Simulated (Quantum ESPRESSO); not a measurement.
NaF (Villiaumite) in Quantum ESPRESSO: the effect of exact exchange

Crystal: NaF (Villiaumite).

```
Na F
1.0
     0.00000    2.32000    2.32000
     2.32000    0.00000    2.32000
     2.32000    2.32000    0.00000
Na F
1 1
Direct
  0.00000 0.00000 0.00000
  0.50000 0.50000 0.50000
```

Alike in all runs:

- Program: Quantum ESPRESSO 7.5
- Task: single point
- Functional: PBE0
- Potentials or basis: SG15 PBE 1.2
- Cutoff: 1197 eV
- Density cutoff: 4789 eV
- k mesh: 4 × 4 × 4
- Occupations: fixed
- Spin: no spin polarisation

One run gave: gap on the mesh 9.20 eV. Which exact exchange did it use?
A. 0.25
B. 0.05
C. 0.15
D. 0.35
E. 0.1

A.

```tsv
exact exchange	gap on the mesh (eV)
0.05	6.89
0.1	7.47
0.15	8.04
0.25	9.20
0.35	10.37
0.5	12.15
```

Caveats: all runs use coarse meshes.

Runs at the PBE level aren't shown here.

Timing: 6 timed runs behind this (PBE0 single point; inputs of 2 atoms) needed 89 s to 2.3 min of wall time each (median 1.7 min), on 2 MPI ranks of Arm Neoverse V2. The hosts were shared, so the times are rough.
